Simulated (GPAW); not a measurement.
Crystal: GaAs.

```
CELL_PARAMETERS angstrom
3.99359 0.00000 0.00000
-1.99680 3.45855 0.00000
0.00000 0.00000 6.58611
ATOMIC_POSITIONS crystal
As 0.66667 0.33333 0.87402
As 0.33333 0.66667 0.37402
Ga 0.66667 0.33333 0.49998
Ga 0.33333 0.66667 0.99998
```

Measurements of this composition are mostly on another form, of space group No. 216.

* Program: GPAW 26.7.0
* Task: relaxation of cell and atoms
* Functional: OLYP
* Dispersion: D3(BJ)
* Potentials or basis: PAW data sets generated in the run's folder for this functional
* Cutoff: 600 eV
* Basis: pw
* k mesh: 6 × 6 × 3
* Occupations: fermi-dirac, width 0.05 eV
* Spin: no spin polarisation

At the start: pressure -2.8 GPa; volume 22.74 Å³/atom.

**Question.** How do energy, volume and symmetry change on relaxing?

**Answer.** Over 6 steps the energy falls by 7.7 meV/atom and the volume is 21.88 Å³/atom (-3.8 %); space group P6_3mc (No. 186, to 0.05 Å).

Step by step:
| step | energy change (eV) | largest force (eV/Å) | pressure (GPa) | volume (Å³) |
| --- | --- | --- | --- | --- |
| 1 | 0.0000 | 0.0288 | -2.76 | 90.97 |
| 2 | -0.0063 | 0.0210 | -2.48 | 90.59 |
| 3 | -0.0306 | 0.0389 | 0.12 | 87.39 |
| 4 | -0.0307 | 0.0221 | -0.02 | 87.55 |
| 5 | -0.0308 | 0.0095 | -0.03 | 87.56 |
| 6 | -0.0308 | 0.0020 | -0.01 | 87.54 |

Final structure:
```xyz
4
Lattice="3.9434 0.0000 0.0000 -1.9717 3.4151 0.0000 0.0000 0.0000 6.5002" Properties=species:S:1:pos:R:3 pbc="T T T"
As    1.9717    1.1384    5.6796
As    0.0000    2.2767    2.4295
Ga    1.9717    1.1384    3.2517
Ga    0.0000    2.2767    6.5018
```

Caveat: the real-space grid changes only in steps as the cell moves.

Cost: the OLYP+D3(BJ) cell relaxation behind this (4 atoms in its input) took 39 s of wall time on one thread of Intel Xeon 6975P-C (Granite Rapids). The host was shared, so the time is rough.
